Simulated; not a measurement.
## KF: frozen-core PAW against all-electron methods

```
K F
1.0
     0.00000    2.65441    2.65441
     2.65441    0.00000    2.65441
     2.65441    2.65441    0.00000
K F
1 1
Direct
  0.00000 0.00000 0.00000
  0.50000 0.50000 0.50000
```

Atom numbers follow the list: K1, F2.

The cell is the one relaxed in the Materials Project (mp-463), not relaxed further here; entries there can be hypothetical.

All numbers are computed: DFT, r2SCAN, PAW with the program's default frozen-core files, scalar-relativistic; DFT, r2SCAN, all-electron LAPW, scalar-relativistic.

For PAW: a Γ-centred 9×9×9 k mesh, Fermi–Dirac smearing of 0.02 eV, cutoff 500 eV, no spin polarisation; the PAW files were made with PBE, and the program remakes their frozen cores for this functional. LAPW targets a basis error of 0.25 meV/atom. The runs share mesh, smearing and spin set-up. Plane-wave (PAW) pressures include the program's estimate of the Pulay term.

Stress and pressure are positive in compression.

Levels count from the top of the valence band.

PAW results:

```
                      quantity     PAW
                pressure (GPa)    0.19
                 band gap (eV)   6.936
highest filled level at K (eV)  -0.173
  lowest empty level at K (eV)   9.588
highest filled level at X (eV)  -0.046
  lowest empty level at X (eV)   8.798
```

Q: What does all-electron LAPW give for the same quantities?

A: 
| quantity | LAPW |
| --- | --- |
| pressure (GPa) | 0.18 |
| band gap (eV) | 6.940 |
| highest filled level at K (eV) | -0.176 |
| lowest empty level at K (eV) | 9.591 |
| highest filled level at X (eV) | -0.047 |
| lowest empty level at X (eV) | 8.803 |

Two timed runs behind this (inputs of 2 atoms) needed 12 s of wall time each, on one thread (processor not recorded). The program was a development build.
